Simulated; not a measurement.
CsCl: energy along a strain

CsCl, Pm-3m, a = 4.123 Å (as given, not relaxed at this level: 0.2 GPa). The program: r2SCAN, PAW, 500 eV, Γ-centred 6×6×6 mesh on 2 atoms, Gaussian smearing 0.05 eV; no spin polarisation. Cell vectors (Å): 4.123 0.000 0.000; 0.000 4.123 0.000; 0.000 0.000 4.123. The cell is strained by x per cent times the pattern (0 0 1 0 0 0) in the order xx yy zz yz xz xy (engineering shears), with fractional coordinates held. y is the free energy over the start, V0 = 35.044 Å³/atom.

```tsv
x (%)	y (meV/atom)
-6.00	?
-4.50	11.55
-3.00	5.55
-1.50	1.75
0.00	0.00
1.50	0.14
3.00	2.05
4.50	5.62
5.25	7.99
6.00	10.75
```

Q: Fit y = c1 x + c2 x² + c3 x³ to the other rows, get the stiffness along the pattern, and predict the missing energy.

A: Least squares on the rows shown. y = −0.52963 x + 0.42391 x² − 0.0062420 x³. The clamped-ion stiffness p·C·p = 2 × 4.239 eV × 160.2 / 35.044 Å³ = 39 GPa, which is C33 in these axes (C11 of the cubic crystal); c1 is there for the stress left in the start, which by itself gives a slope of -0.52 meV/atom per %. At x = -6.00 the fit asked for gives 19.79 meV/atom. The run gave 19.98 meV/atom, so the fit is 0.19 meV/atom too low, 0.95 % of the span of the series, against an rms of 0.01 meV/atom on the fitted rows. The row lies outside the fitted range. With a term in x⁴ added, a fit to the same known rows predicts 19.94 meV/atom, so most of the miss is curvature that the known rows already hold.

Time and hardware: 10 of the runs behind this (r2SCAN single point; inputs of 2 atoms) took 3.4 to 7.1 s of wall time each (median 4 s), on one thread of Arm Neoverse V1 or virtual AMD Turin (Zen 5). Launch command: `dft run input.yaml --threads 1 --pin off --max-ram 2560MiB --backend cpu --events-out ev --progress --plain --runs-dir out`. The hosts were shared, and the program was a development build.
